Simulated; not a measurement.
Write the native input for the program that does the following.

| Property | Result |
| --- | --- |
| Task | atomic charges |
| Functional | SVWN5 |
| Potentials or basis | built-in PAW |
| Cutoff | 420 eV (not typed: the program's choice for these potentials) |
| k mesh | 6 × 6 × 6 |
| Occupations | gaussian, width 0.1 eV |
| Spin | spin-orbit coupling, no magnetisation |

Cu2Se (Berzelianite):

```
Se Cu
1.0
     0.00000    2.92000    2.92000
     2.92000    0.00000    2.92000
     2.92000    2.92000    0.00000
Se Cu
1 2
Direct
  0.95887 0.01740 0.02205
  0.47759 0.48796 0.52635
  0.73876 0.73176 0.76390
```

The cell isn't the ideal one: atoms moved at random, drawn with an rms of 0.15 Å.

These files were run (other wordings do the same):

input.yaml

```yaml
crystal:
  lattice:
    - [0.0, 2.92, 2.92]
    - [2.92, 0.0, 2.92]
    - [2.92, 2.92, 0.0]
  atoms:
    - { symbol: Se, position: [-0.041135, 0.017395, 0.022049] }
    - { symbol: Cu, position: [0.477588, 0.487964, 0.526354] }
    - { symbol: Cu, position: [0.738764, 0.731761, 0.763901] }
hamiltonian:
  xc: { exchange: slater, correlation: vwn5 }
  pseudopotentials: { kind: paw_fr }
magnetization:
  noncollinear: true
  spin_orbit: true
kpoints:
  mp_grid: { grid: [6, 6, 6] }
scf:
  occupations: { method: gaussian, width: 0.1 }
output:
  forces: true
  stress: true
  eigenvalues: true
  bader: true
  populations: intrinsic
  write_density: true
  write_potential: true
  elf: true
  volumetric_format: npy
```

Potentials or basis: built-in PAW.

The run is started by

```sh
$ dft run input.yaml --threads 2 --pin off --max-ram 5120MiB --backend cpu --events-out ev --progress --plain --runs-dir out
```

Results of the run:

```
Pressure               : -9.6 GPa
Largest force          : 0.311 eV/Å
Band gap on the k mesh : none (metal or under the smearing width)
Bader charges          : Se -0.45; Cu +0.26, +0.19 e
```

Caveat: the run has no spin polarisation; the PAW data sets come from PBE, with cores solved anew for the run's functional, which leaves a small shift of forces and pressure.

It took 73 s on 2 threads of Arm Neoverse V2, on a shared host, peak memory 0.91 GiB.
